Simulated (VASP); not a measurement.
Crystal: NiHg4.

```
CELL_PARAMETERS angstrom
-3.04712 3.04712 3.04712
3.04712 -3.04712 3.04712
3.04712 3.04712 -3.04712
ATOMIC_POSITIONS crystal
Hg 0.00000 0.50000 0.00000
Hg 0.50000 0.50000 0.50000
Hg 0.50000 0.00000 0.00000
Hg 0.00000 0.00000 0.50000
Ni 0.00000 0.00000 0.00000
```

The cell comes from a database or a generator and needn't be the stable form of this composition.

```yaml
Program: VASP 6.6.1
Task: single point
Functional: PBE
Potentials_or_basis: VASP PAW PBE potentials, release 64 (Hg, Ni)
Cutoff: 520 eV
k_mesh: 6 × 6 × 6
Occupations: fermi-dirac, width 0.05 eV
Spin: collinear spin, ferromagnetic start
Starting_moments: "[0.0, 0.0, 0.0, 0.0, 1.0] μB"
```

On this cell: pressure 2.7 GPa; largest force zero by symmetry; net moment 0.00 μB per cell; band gap on the k mesh none (metal or under the smearing width).

The same run follows on a disturbed copy (atoms moved at random, drawn with an rms of 0.05 Å):

```xyz
5
Lattice="-3.0471 3.0471 3.0471 3.0471 -3.0471 3.0471 3.0471 3.0471 -3.0471" Properties=species:S:1:pos:R:3 pbc="T T T"
Hg    1.5324   -1.4899    1.5398
Hg    1.5442    1.4704    1.5187
Hg   -1.5146    1.5910    1.5360
Hg    1.5372    1.5534   -1.5251
Ni   -0.0122    0.0117    0.0018
```

Problem. What changes?

Solution. The energy (extrapolated to zero smearing) moves by +3.7 meV/atom; pressure 2.8 GPa; largest force 0.341 eV/Å; net moment 0.00 μB per cell; band gap on the k mesh none (metal or under the smearing width).

Forces in eV/Å, atoms in the order of the input:
```
Hg   0.019 -0.229  0.004
Hg   0.032  0.328  0.089
Hg   0.091 -0.195 -0.088
Hg  -0.090  0.020  0.049
Ni  -0.052  0.078 -0.055
```

Stress tensor (GPa, compression positive):
```
 2.76  0.02 -0.01
 0.02  2.93 -0.02
-0.01 -0.02  2.76
```

Cost: of two timed runs behind this (PBE single point; inputs of 5 atoms), the shorter took 1.9 min of wall time and the longer 11 min, on one MPI rank of Intel Xeon Platinum 8559C (Emerald Rapids). Launch command: `mpirun -np 1 vasp_std > vasp.out`. The hosts were shared with other jobs, which can slow a run.
